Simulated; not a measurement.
Match the results to the functionals

SrO in space group Fm-3m was relaxed by PAW and its Kohn-Sham band edges (generalised Kohn-Sham for r²SCAN; the gap between refined extrema, the direct gap on the fine mesh) computed by all-electron LAPW, scalar-relativistic, once under each of LDA, PBEsol, r²SCAN.

```tsv
quantity	A	B	C
volume (Å³/atom)	16.24	17.18	16.81
cell	a = 5.064 Å	a = 5.161 Å	a = 5.123 Å
gap	3.12 eV	3.80 eV	3.19 eV
least direct gap	3.16 eV	3.88 eV	3.26 eV
electron conductivity mass	0.490 mₑ	0.515 mₑ	0.502 mₑ
ε∞ without local fields (PAW)	4.10	3.58	4.05
```

Task: Which column belongs to which functional?

Result: A is LDA, B is r²SCAN, C is PBEsol. The volumes rise from LDA over PBEsol to r²SCAN here. LDA's overbinding makes it the smallest as a rule; the order of the other two is common but has exceptions.

Settings: (A) k mesh 8×8×8, fixed occupations, basis error target 1 meV/atom. (B) k mesh 8×8×8, fixed occupations, basis error target 1 meV/atom. (C) k mesh 8×8×8, fixed occupations, basis error target 1 meV/atom.

Caveats: no spin-orbit coupling on heavy atoms; semilocal gaps are low, and light masses and ε∞ follow the gap.

Timing: 9 timed runs behind this (inputs of 2 atoms) needed 7 to 75 s of wall time each (median 19 s), on one thread of Arm Neoverse V1 or Intel Xeon 6975P-C (Granite Rapids). Of these: LDA band structure (2 runs), 17 to 48 s each; PBEsol band structure (2 runs), 19 to 75 s each. Each time covers all that its run computed. The hosts were shared, and the program was a development build.
